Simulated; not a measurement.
LiHg: input, output and frames of a trajectory

These are results of an electronic-structure code, DFT PBE, scalar-relativistic, plane waves, PAW, not measurements. The runs took a 420 eV cutoff, a shifted (0.5, 0.5, 0.5 steps) 2×2×2 mesh and Fermi–Dirac smearing (0.16 eV). The mesh is coarse. Spin–orbit coupling is left out, which can shift energies with elements as heavy as these. No spin polarisation.

16 atoms, starting at 1.06 times the perfect crystal's volume (space group Pm-3m, the cell as given, not relaxed at this level); Langevin thermostat at 1800 K (friction 0.005 fs⁻¹), fixed cell; 48 steps of 3 fs. The run is short and not equilibrated. The time step is on the long side.

Self-consistency was reached.

The run took 2.9 min on 4 threads of Arm Neoverse V1, with other jobs on the host, peak memory 0.93 GiB.

Command:
```bash
dft run input.yaml --threads 4 --pin off --max-ram 5120MiB --backend cpu --events-out ev --progress --plain --runs-dir out
```

Input:
```yaml
crystal:
  lattice:
    - [0.0, 0.0, -6.7029346946]
    - [0.0, -6.7029346946, 0.0]
    - [-6.7029346946, 0.0, 0.0]
  atoms:
    - { symbol: Li, position: [0.5, 0.5, 0.5] }
    - { symbol: Li, position: [0.0, 0.5, 0.5] }
    - { symbol: Li, position: [0.5, 0.0, 0.5] }
    - { symbol: Li, position: [0.0, 0.0, 0.5] }
    - { symbol: Li, position: [0.5, 0.5, 0.0] }
    - { symbol: Li, position: [0.0, 0.5, 0.0] }
    - { symbol: Li, position: [0.5, 0.0, 0.0] }
    - { symbol: Li, position: [0.0, 0.0, 0.0] }
    - { symbol: Hg, position: [0.25, 0.25, 0.25] }
    - { symbol: Hg, position: [0.75, 0.25, 0.25] }
    - { symbol: Hg, position: [0.25, 0.75, 0.25] }
    - { symbol: Hg, position: [0.75, 0.75, 0.25] }
    - { symbol: Hg, position: [0.25, 0.25, 0.75] }
    - { symbol: Hg, position: [0.75, 0.25, 0.75] }
    - { symbol: Hg, position: [0.25, 0.75, 0.75] }
    - { symbol: Hg, position: [0.75, 0.75, 0.75] }
basis:
  ecutwfc: 420
kpoints:
  mp_grid: { grid: [2, 2, 2], shift: [0.5, 0.5, 0.5] }
hamiltonian:
  xc: pbe
scf:
  occupations: { method: fermi_dirac, width: 0.1551 }
  lower_state_search: "off"
  convergence: { dr2_threshold: 1.0e-07 }
output:
  forces: true
  stress: true
md:
  timestep: 3.0
  n_steps: 48
  ensemble: nvt_langevin
  temperature: 1800.0
  initial_velocities: maxwell_boltzmann
  seed: 70398
  friction: 0.005
```

Output (its end):
```
...
md step    48: t =   144.00 fs T =   795.8 K  F+E_penalty+E_count = -112148.26097527 eV  E_kin = 1.645874 eV  P_inst = 4.7694 GPa (7 SCF iters)
SCF converged after 7 iterations
Free energy (F): -112148.260975 eV
Harris-Foulkes:  -112148.260975 eV  (|F-HF|=1.95e-8)
Internal energy: -112147.636906 eV  (E = F + TS)
E sigma→0 (E₀):  -112147.948940 eV
Entropy (-TS):   -0.624070 eV (-39.004 meV/atom)
Fermi energy:    10.479348 eV
--- Per-component energies (eV) ---
  E_band       = -4393.958579
  E_kinetic    = 5018.478847
  E_local      = -25830.189731  (includes V_loc(G=0)·N_el)
  E_nonlocal   = 300.296413
  E_hartree    = 10984.169229
  E_xc         = -1858.728662
  E_vxc        = -2221.783379  (∫ρ·V_xc dr)
  E_paw        = -79718.845619  (= ΣΔE_a)
  E_vpaw       = -3629.112115  (= ΣTr[D̂ρ^β])
  E_aug_tail   = 0.007426  (compensation charges beyond the density's cutoff)
  E_ewald      = -21042.824808
  E_smearing   = -0.624070  (= −TS)
  E_closure    = 0.000000  (closes the sum)
  Σ components = -112148.260975   (vs F -112148.260975, Δ=0.00e0)
--- Forces (eV/Å), atoms counted from 1 ---
  atom   1  Li    -0.73230143     0.75223367    -0.38643148
  atom   2  Li    -0.36522571    -0.07929449     0.75733238
  atom   3  Li    -0.05619235    -0.18866367     0.17585504
  atom   4  Li    -0.17671591     0.03350473     0.35800115
  atom   5  Li    -0.65964995     0.56965852    -0.31293962
  atom   6  Li     0.04058066    -0.35617839    -0.36283936
  atom   7  Li    -0.47077412     0.36566737    -0.58137197
  atom   8  Li     0.20335843    -0.76904025    -0.50519511
  atom   9  Hg     0.01647319    -0.03911537    -0.17166591
  atom  10  Hg    -0.12965266     0.19358551     0.25782728
  atom  11  Hg    -0.11345783    -0.38830452     0.45762588
  atom  12  Hg    -0.84572662    -0.07683109    -0.25722230
  atom  13  Hg     0.81636871     0.16080309     0.69871739
  atom  14  Hg     0.22125306     0.12562594    -0.07893254
  atom  15  Hg     0.74173084    -0.06718813     0.42835511
  atom  16  Hg     1.51000125    -0.23650861    -0.47714427
  max |Σ_I F_I| component: 6.96e-5 eV/Å
--- Stress (GPa, compression-positive) ---
        5.255132      -0.212157      -0.619891
       -0.212157       3.602921       0.211682
       -0.619891       0.211682       3.698989
  P = ⅓ Tr σ = 4.1857 GPa (41.857 kbar)
--- MD trajectory: 48 steps, t = 0.0 → 144.0 fs ---
  final state: T = 795.8 K   F+E_penalty+E_count = -112148.26097527 eV   E_kin = 1.645874 eV
```

Frames along the run (Å, eV/Å; dE is the potential energy from the first frame):

```xyz
16
Lattice="0.000 0.000 -6.703 0.000 -6.703 0.000 -6.703 0.000 0.000" Properties=species:S:1:pos:R:3:forces:R:3 pbc="T T T" time_fs=0.00 dE_eV=0.0000 T_K=1688
Li   -3.351   -3.351   -3.351    0.000    0.000    0.000
Li   -3.351   -3.351    0.000    0.000    0.000    0.000
Li   -3.351    0.000   -3.351    0.000    0.000    0.000
Li   -3.351    0.000    0.000    0.000    0.000    0.000
Li    0.000   -3.351   -3.351    0.000    0.000    0.000
Li    0.000   -3.351    0.000    0.000    0.000    0.000
Li    0.000    0.000   -3.351    0.000    0.000    0.000
Li    0.000    0.000    0.000    0.000    0.000    0.000
Hg   -1.676   -1.676   -1.676    0.000    0.000    0.000
Hg   -1.676   -1.676   -5.027    0.000    0.000    0.000
Hg   -1.676   -5.027   -1.676    0.000    0.000    0.000
Hg   -1.676   -5.027   -5.027    0.000    0.000    0.000
Hg   -5.027   -1.676   -1.676    0.000    0.000    0.000
Hg   -5.027   -1.676   -5.027    0.000    0.000    0.000
Hg   -5.027   -5.027   -1.676    0.000    0.000    0.000
Hg   -5.027   -5.027   -5.027    0.000    0.000    0.000
16
Lattice="0.000 0.000 -6.703 0.000 -6.703 0.000 -6.703 0.000 0.000" Properties=species:S:1:pos:R:3:forces:R:3 pbc="T T T" time_fs=12.00 dE_eV=0.7896 T_K=1284
Li   -3.214   -3.518   -3.498   -0.235    0.346    0.304
Li   -3.136   -3.664   -0.133   -0.479    0.538    0.324
Li   -3.052    0.013   -3.185   -0.554   -0.056   -0.334
Li   -3.670   -0.018    0.019    0.603    0.061    0.084
Li    0.267   -3.652   -3.172   -0.636    0.705   -0.318
Li   -0.164   -3.144    0.252    0.413   -0.492   -0.505
Li   -0.002   -0.069   -3.372    0.083    0.025    0.020
Li    0.148    0.106    0.107   -0.307   -0.159   -0.169
Hg   -1.669   -1.666   -1.682    0.133   -0.190    0.132
Hg   -1.668   -1.677   -5.063   -0.345    0.304    0.204
Hg   -1.682   -5.014   -1.684    0.472   -0.164    0.067
Hg   -1.689   -5.029   -4.994    0.208   -0.312   -0.128
Hg   -5.005   -1.683   -1.660    0.005   -0.190   -0.109
Hg   -5.000   -1.707   -5.034    0.164   -0.136    0.261
Hg   -5.042   -5.049   -1.690    0.265   -0.225    0.272
Hg   -5.080   -4.954   -5.006    0.210   -0.056   -0.105
16
Lattice="0.000 0.000 -6.703 0.000 -6.703 0.000 -6.703 0.000 0.000" Properties=species:S:1:pos:R:3:forces:R:3 pbc="T T T" time_fs=21.00 dE_eV=1.9557 T_K=892
Li   -3.065   -3.612   -3.567   -0.626    0.676    0.547
Li   -3.027   -3.832   -0.176   -0.898    0.928    0.635
Li   -2.915    0.029   -3.096   -0.913   -0.099   -0.584
Li   -3.834   -0.029    0.076    0.896    0.146    0.037
Li    0.374   -3.813   -3.083   -1.238    1.383   -0.721
Li   -0.212   -3.056    0.374    0.680   -0.829   -0.825
Li   -0.061   -0.139   -3.373    0.267    0.082   -0.006
Li    0.172    0.185    0.132   -0.456   -0.286   -0.195
Hg   -1.673   -1.650   -1.689    0.209   -0.450    0.328
Hg   -1.667   -1.669   -5.091   -0.737    0.623    0.370
Hg   -1.679   -5.002   -1.697    0.924   -0.273   -0.041
Hg   -1.691   -5.035   -4.972    0.495   -0.640   -0.334
Hg   -5.004   -1.687   -1.649    0.006   -0.257   -0.173
Hg   -4.979   -1.726   -5.038    0.176   -0.231    0.454
Hg   -5.061   -5.057   -1.690    0.825   -0.687    0.742
Hg   -5.128   -4.903   -4.986    0.392   -0.086   -0.236
16
Lattice="0.000 0.000 -6.703 0.000 -6.703 0.000 -6.703 0.000 0.000" Properties=species:S:1:pos:R:3:forces:R:3 pbc="T T T" time_fs=33.00 dE_eV=2.2197 T_K=683
Li   -2.942   -3.650   -3.498   -0.940    0.910    0.487
Li   -3.037   -3.931   -0.105   -0.871    0.960    0.460
Li   -2.922    0.075   -3.007   -1.045   -0.185   -0.750
Li   -3.884   -0.024    0.143    0.900    0.175   -0.054
Li    0.303   -3.864   -3.099   -1.156    1.423   -0.540
Li   -0.130   -3.103    0.410    0.372   -0.665   -0.827
Li   -0.127   -0.253   -3.384    0.445    0.265   -0.041
Li    0.126    0.238    0.094   -0.402   -0.354   -0.073
Hg   -1.666   -1.619   -1.702    0.184   -0.669    0.534
Hg   -1.660   -1.664   -5.117   -0.738    0.500    0.182
Hg   -1.661   -4.985   -1.708    0.979   -0.159    0.268
Hg   -1.690   -5.045   -4.943    0.594   -0.861   -0.419
Hg   -5.019   -1.693   -1.652    0.036   -0.250   -0.157
Hg   -4.954   -1.752   -5.036    0.193   -0.214    0.540
Hg   -5.089   -5.072   -1.687    0.864   -0.602    0.654
Hg   -5.179   -4.847   -4.967    0.586   -0.275   -0.265
16
Lattice="0.000 0.000 -6.703 0.000 -6.703 0.000 -6.703 0.000 0.000" Properties=species:S:1:pos:R:3:forces:R:3 pbc="T T T" time_fs=45.00 dE_eV=0.9569 T_K=1686
Li   -3.004   -3.528   -3.383   -0.747    0.512    0.138
Li   -3.212   -3.843    0.054   -0.261    0.607   -0.096
Li   -3.163    0.054   -3.029   -0.484   -0.056   -0.536
Li   -3.797    0.037    0.105    0.595   -0.002    0.093
Li   -0.027   -3.614   -3.181    0.027    0.683   -0.139
Li   -0.020   -3.265    0.204   -0.114   -0.128   -0.476
Li   -0.057   -0.353   -3.423    0.274    0.458   -0.011
Li   -0.068    0.124    0.124    0.066   -0.154   -0.113
Hg   -1.649   -1.590   -1.719    0.022   -0.451    0.488
Hg   -1.656   -1.669   -5.135   -0.415    0.098   -0.057
Hg   -1.624   -4.960   -1.723    0.218   -0.270    0.550
Hg   -1.681   -5.065   -4.912    0.204   -0.564   -0.164
Hg   -5.040   -1.696   -1.650    0.043   -0.201   -0.079
Hg   -4.931   -1.783   -5.022    0.177   -0.042    0.279
Hg   -5.109   -5.103   -1.677    0.043    0.003   -0.033
Hg   -5.230   -4.780   -4.957    0.352   -0.492    0.154
16
Lattice="0.000 0.000 -6.703 0.000 -6.703 0.000 -6.703 0.000 0.000" Properties=species:S:1:pos:R:3:forces:R:3 pbc="T T T" time_fs=54.00 dE_eV=0.5980 T_K=1647
Li   -3.201   -3.330   -3.311   -0.344   -0.022    0.052
Li   -3.353   -3.744    0.178    0.075    0.444   -0.329
Li   -3.436    0.032   -3.127    0.069   -0.003   -0.400
Li   -3.671    0.128    0.091    0.347   -0.172    0.119
Li   -0.311   -3.364   -3.262    0.540    0.271   -0.144
Li    0.044   -3.424    0.033   -0.307    0.234   -0.236
Li    0.028   -0.353   -3.434    0.073    0.503   -0.028
Li   -0.174    0.014    0.180    0.322    0.077   -0.244
Hg   -1.636   -1.570   -1.735   -0.168   -0.130    0.460
Hg   -1.654   -1.676   -5.148   -0.378   -0.037   -0.073
Hg   -1.596   -4.941   -1.731   -0.198   -0.319    0.342
Hg   -1.664   -5.079   -4.885   -0.087   -0.323    0.018
Hg   -5.057   -1.691   -1.658   -0.001   -0.163    0.104
Hg   -4.922   -1.795   -5.015    0.066    0.115    0.039
Hg   -5.125   -5.131   -1.672   -0.155    0.143   -0.126
Hg   -5.275   -4.730   -4.945    0.145   -0.620    0.446
16
Lattice="0.000 0.000 -6.703 0.000 -6.703 0.000 -6.703 0.000 0.000" Properties=species:S:1:pos:R:3:forces:R:3 pbc="T T T" time_fs=66.00 dE_eV=1.0891 T_K=1146
Li   -3.518   -3.131   -3.181    0.287   -0.483   -0.011
Li   -3.479   -3.596    0.316    0.376    0.151   -0.577
Li   -3.697    0.040   -3.249    0.531    0.024   -0.353
Li   -3.518    0.184    0.119    0.066   -0.171    0.012
Li   -0.543   -3.085   -3.390    0.833   -0.497    0.013
Li    0.096   -3.596   -0.203   -0.342    0.631    0.289
Li    0.125   -0.317   -3.422   -0.172    0.509   -0.123
Li   -0.184   -0.189    0.241    0.543    0.532   -0.393
Hg   -1.611   -1.542   -1.756   -0.428    0.151    0.568
Hg   -1.655   -1.686   -5.164   -0.711   -0.009   -0.128
Hg   -1.554   -4.918   -1.735   -0.475   -0.276    0.000
Hg   -1.636   -5.097   -4.853   -0.187   -0.209    0.019
Hg   -5.091   -1.671   -1.666   -0.128   -0.034    0.454
Hg   -4.905   -1.805   -5.012   -0.193    0.385   -0.177
Hg   -5.144   -5.159   -1.669    0.054    0.022   -0.073
Hg   -5.331   -4.670   -4.919   -0.054   -0.727    0.482
16
Lattice="0.000 0.000 -6.703 0.000 -6.703 0.000 -6.703 0.000 0.000" Properties=species:S:1:pos:R:3:forces:R:3 pbc="T T T" time_fs=78.00 dE_eV=1.5988 T_K=763
Li   -3.712   -3.091   -3.080    0.728   -0.678   -0.149
Li   -3.557   -3.379    0.372    0.653   -0.410   -0.874
Li   -3.754    0.034   -3.391    0.602    0.115   -0.138
Li   -3.405    0.223    0.130   -0.133   -0.113   -0.104
Li   -0.550   -2.877   -3.508    0.975   -1.132    0.393
Li    0.100   -3.536   -0.337   -0.235    0.597    0.589
Li    0.189   -0.251   -3.437   -0.323    0.482   -0.196
Li   -0.086   -0.286    0.205    0.444    0.651   -0.219
Hg   -1.568   -1.516   -1.759   -0.610    0.172    0.543
Hg   -1.666   -1.682   -5.177   -0.932    0.376   -0.487
Hg   -1.518   -4.907   -1.740   -0.613   -0.185   -0.170
Hg   -1.613   -5.128   -4.836   -0.177   -0.066   -0.021
Hg   -5.137   -1.644   -1.687   -0.126    0.256    0.621
Hg   -4.886   -1.815   -5.021   -0.462    0.829   -0.044
Hg   -5.173   -5.178   -1.682    0.299   -0.101    0.024
Hg   -5.368   -4.616   -4.888   -0.090   -0.793    0.231
16
Lattice="0.000 0.000 -6.703 0.000 -6.703 0.000 -6.703 0.000 0.000" Properties=species:S:1:pos:R:3:forces:R:3 pbc="T T T" time_fs=90.00 dE_eV=1.4229 T_K=798
Li   -3.804   -3.135   -3.042    0.888   -0.622   -0.193
Li   -3.469   -3.216    0.319    0.449   -0.728   -0.944
Li   -3.688   -0.009   -3.506    0.466    0.225    0.099
Li   -3.431    0.344    0.043   -0.056   -0.204    0.001
Li   -0.371   -2.832   -3.511    0.550   -0.837    0.252
Li    0.044   -3.361   -0.331   -0.099    0.151    0.525
Li    0.205   -0.143   -3.555   -0.263    0.212   -0.011
Li    0.006   -0.278    0.104    0.201    0.610    0.125
Hg   -1.531   -1.486   -1.753   -0.679    0.096    0.218
Hg   -1.694   -1.674   -5.200   -0.512    0.442   -0.199
Hg   -1.481   -4.906   -1.754   -0.607   -0.083   -0.102
Hg   -1.603   -5.159   -4.823   -0.255    0.054   -0.123
Hg   -5.176   -1.624   -1.695    0.042    0.459    0.401
Hg   -4.867   -1.823   -5.031   -0.525    0.942   -0.023
Hg   -5.190   -5.185   -1.710    0.253    0.021    0.112
Hg   -5.407   -4.589   -4.858    0.147   -0.739   -0.138
16
Lattice="0.000 0.000 -6.703 0.000 -6.703 0.000 -6.703 0.000 0.000" Properties=species:S:1:pos:R:3:forces:R:3 pbc="T T T" time_fs=99.00 dE_eV=1.2124 T_K=882
Li   -3.795   -3.214   -3.067    0.835   -0.377   -0.093
Li   -3.368   -3.152    0.179    0.117   -0.634   -0.758
Li   -3.603   -0.037   -3.576    0.275    0.265    0.253
Li   -3.476    0.478    0.021    0.036   -0.310    0.067
Li   -0.222   -2.893   -3.422    0.086   -0.413    0.026
Li   -0.003   -3.188   -0.258   -0.062   -0.289    0.394
Li    0.112   -0.067   -3.642    0.040   -0.134    0.199
Li    0.042   -0.240    0.030    0.091    0.612    0.330
Hg   -1.521   -1.463   -1.742   -0.723    0.055   -0.023
Hg   -1.715   -1.671   -5.220   -0.164    0.339    0.148
Hg   -1.456   -4.916   -1.765   -0.584    0.038    0.071
Hg   -1.590   -5.176   -4.807   -0.439    0.233   -0.299
Hg   -5.193   -1.608   -1.694    0.330    0.442    0.095
Hg   -4.850   -1.826   -5.038   -0.379    0.808   -0.127
Hg   -5.197   -5.183   -1.740    0.196    0.091    0.137
Hg   -5.437   -4.575   -4.830    0.345   -0.726   -0.420
16
Lattice="0.000 0.000 -6.703 0.000 -6.703 0.000 -6.703 0.000 0.000" Properties=species:S:1:pos:R:3:forces:R:3 pbc="T T T" time_fs=111.00 dE_eV=1.2425 T_K=763
Li   -3.695   -3.335   -3.086    0.656   -0.049   -0.098
Li   -3.259   -3.135   -0.121   -0.136   -0.350   -0.253
Li   -3.514   -0.017   -3.609    0.055    0.208    0.326
Li   -3.573    0.612   -0.128    0.374   -0.486    0.428
Li   -0.024   -3.030   -3.248   -0.392    0.033   -0.097
Li   -0.012   -3.004   -0.096   -0.048   -0.623    0.086
Li   -0.041   -0.004   -3.679    0.519   -0.584    0.430
Li    0.035   -0.095   -0.058    0.034    0.463    0.495
Hg   -1.529   -1.428   -1.724   -0.604   -0.061   -0.230
Hg   -1.744   -1.668   -5.241   -0.137    0.217    0.303
Hg   -1.440   -4.925   -1.782   -0.589    0.174    0.268
Hg   -1.570   -5.196   -4.785   -0.820    0.578   -0.678
Hg   -5.215   -1.587   -1.694    0.573    0.413   -0.076
Hg   -4.824   -1.821   -5.048   -0.094    0.590   -0.165
Hg   -5.209   -5.172   -1.766    0.014    0.221   -0.051
Hg   -5.463   -4.571   -4.799    0.594   -0.744   -0.687
16
Lattice="0.000 0.000 -6.703 0.000 -6.703 0.000 -6.703 0.000 0.000" Properties=species:S:1:pos:R:3:forces:R:3 pbc="T T T" time_fs=123.00 dE_eV=1.3527 T_K=852
Li   -3.456   -3.452   -3.096    0.206    0.143   -0.373
Li   -3.141   -3.188   -0.486   -0.320   -0.156    0.471
Li   -3.485    0.044   -3.621   -0.022    0.117    0.323
Li   -3.522    0.562   -0.259    0.385   -0.440    0.514
Li    0.103   -3.150   -3.135   -0.636    0.347   -0.038
Li   -0.024   -2.957    0.098    0.027   -0.576   -0.412
Li   -0.039   -0.029   -3.683    0.517   -0.633    0.409
Li    0.059    0.178   -0.046   -0.049   -0.069    0.419
Hg   -1.540   -1.397   -1.709   -0.200    0.014   -0.220
Hg   -1.779   -1.663   -5.260   -0.332    0.241    0.278
Hg   -1.441   -4.935   -1.800   -0.479    0.092    0.249
Hg   -1.543   -5.205   -4.786   -0.978    0.596   -0.725
Hg   -5.233   -1.564   -1.716    0.515    0.370    0.077
Hg   -4.817   -1.812   -5.063    0.171    0.414   -0.107
Hg   -5.228   -5.161   -1.789    0.204    0.283   -0.088
Hg   -5.489   -4.569   -4.778    0.992   -0.740   -0.777
16
Lattice="0.000 0.000 -6.703 0.000 -6.703 0.000 -6.703 0.000 0.000" Properties=species:S:1:pos:R:3:forces:R:3 pbc="T T T" time_fs=132.00 dE_eV=1.4913 T_K=985
Li   -3.238   -3.566   -3.186   -0.206    0.326   -0.521
Li   -3.130   -3.206   -0.695   -0.412   -0.099    0.800
Li   -3.476    0.116   -3.601   -0.039   -0.019    0.262
Li   -3.415    0.450   -0.318    0.142   -0.271    0.428
Li    0.173   -3.231   -3.060   -0.746    0.509   -0.070
Li   -0.014   -2.971    0.160   -0.032   -0.500   -0.554
Li    0.049   -0.131   -3.635    0.180   -0.275    0.114
Li    0.052    0.346    0.050    0.033   -0.367    0.126
Hg   -1.535   -1.367   -1.701   -0.025    0.053   -0.183
Hg   -1.809   -1.656   -5.273   -0.344    0.237    0.239
Hg   -1.449   -4.939   -1.808   -0.257   -0.110    0.264
Hg   -1.519   -5.201   -4.788   -0.902    0.327   -0.508
Hg   -5.251   -1.556   -1.747    0.557    0.410    0.250
Hg   -4.829   -1.796   -5.077    0.291    0.323   -0.035
Hg   -5.239   -5.155   -1.807    0.486    0.117    0.129
Hg   -5.508   -4.578   -4.775    1.274   -0.660   -0.742
16
Lattice="0.000 0.000 -6.703 0.000 -6.703 0.000 -6.703 0.000 0.000" Properties=species:S:1:pos:R:3:forces:R:3 pbc="T T T" time_fs=144.00 dE_eV=1.8408 T_K=796
Li   -3.002   -3.693   -3.329   -0.732    0.752   -0.386
Li   -3.182   -3.222   -0.803   -0.365   -0.079    0.757
Li   -3.440    0.192   -3.542   -0.056   -0.189    0.176
Li   -3.303    0.249   -0.336   -0.177    0.034    0.358
Li    0.143   -3.290   -2.964   -0.660    0.570   -0.313
Li   -0.069   -3.057    0.101    0.041   -0.356   -0.363
Li    0.237   -0.269   -3.477   -0.471    0.366   -0.581
Li    0.054    0.528    0.209    0.203   -0.769   -0.505
Hg   -1.515   -1.325   -1.678    0.016   -0.039   -0.172
Hg   -1.862   -1.642   -5.298   -0.130    0.194    0.258
Hg   -1.464   -4.955   -1.802   -0.113   -0.388    0.458
Hg   -1.488   -5.179   -4.790   -0.846   -0.077   -0.257
Hg   -5.266   -1.552   -1.786    0.816    0.161    0.699
Hg   -4.848   -1.766   -5.097    0.221    0.126   -0.079
Hg   -5.247   -5.139   -1.821    0.742   -0.067    0.428
Hg   -5.510   -4.598   -4.760    1.510   -0.237   -0.477
```